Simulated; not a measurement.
CaF2: moving F off its site

CaF2, Fm-3m, a = 5.421 Å. The program: PBEsol, PAW, 420 eV, Γ-centred 4×4×4 mesh on 12 atoms, Gaussian smearing 0.05 eV; no spin polarisation.

```yaml
crystal:
  lattice:
    - [5.42076, 0.00000, 0.00000]
    - [0.00000, -5.42076, 0.00000]
    - [0.00000, 0.00000, -5.42076]
  atoms:
    - { symbol: Ca, position: [0.00000, 0.00000, 0.00000] }
    - { symbol: Ca, position: [0.50000, 0.50000, 0.00000] }
    - { symbol: Ca, position: [0.50000, 0.00000, 0.50000] }
    - { symbol: Ca, position: [0.00000, 0.50000, 0.50000] }
    - { symbol: F, position: [0.25000, 0.25000, 0.25000] }
    - { symbol: F, position: [0.75000, 0.75000, 0.25000] }
    - { symbol: F, position: [0.75000, 0.25000, 0.75000] }
    - { symbol: F, position: [0.25000, 0.75000, 0.75000] }
    - { symbol: F, position: [0.75000, 0.75000, 0.75000] }
    - { symbol: F, position: [0.25000, 0.25000, 0.75000] }
    - { symbol: F, position: [0.25000, 0.75000, 0.25000] }
    - { symbol: F, position: [0.75000, 0.25000, 0.25000] }
```

Atom 5 (F) moves by x along the unit vector (0.707, 0.707, 0.000), with its periodic images; all else is held. y is the free energy of the cell over the start, F the force along the path summed over the moved atoms. Symmetry makes y even in x.

| x (Å) | y (meV) | F (eV/Å) |
| --- | --- | --- |
| -0.450 | ? | ? |
| -0.270 | 191.9 | 1.49 |
| -0.090 | 20.4 | 0.46 |
| 0.000 | 0.0 | 0.00 |
| 0.135 | 46.2 | -0.69 |
| 0.180 | 83.0 | -0.94 |
| 0.225 | 131.3 | -1.21 |
| 0.315 | 265.9 | -1.80 |
| 0.360 | 354.2 | -2.13 |
| 0.405 | 458.2 | -2.49 |

Problem. Fit y = c2 x² + c4 x⁴ to the energies of the other rows, give the force constant, and predict energy and force of the missing row.

Solution. Least squares on the rows shown. y = 2504.4 x² + 1763.0 x⁴. The force constant is 2 c2 = 5.01 eV/Å² (for all images moving together, not for a lone atom). The force −dy/dx at the missing row is 2.90 eV/Å (computed 2.89). At x = -0.450 the fit asked for gives 579.4 meV. The run gave 579.1 meV, so the fit is 0.3 meV too high, a small miss on the scale of the series.

Cost: 10 runs of about 0.85 core-minutes in all, on AMD EPYC 9R45 (Zen 5) (shared hosts).

The energy rises on both sides of the ideal site, so fluoride sits in a single well along this path, with no sign of an off-centre minimum. The quadratic term dominates throughout, while the positive quartic term makes the well stiffen at larger displacement. The likely reason is closed-shell repulsion: the path carries F⁻ obliquely towards one Ca²⁺ neighbour and away from another, and the overlap repulsion on the approaching side grows faster than it is relieved on the other.

The even profile doesn't mean that the fluoride site has an inversion centre. Its tetrahedral symmetry permits a cubic anharmonic term, which vanishes along this direction but would appear along a body diagonal. The close prediction at -0.450 Å therefore supports the quartic form for this path, not an isotropic potential. Nor does the curvature give a fluoride migration barrier, which depends on a path to a vacant or interstitial site and on the relaxation of the surrounding ions.
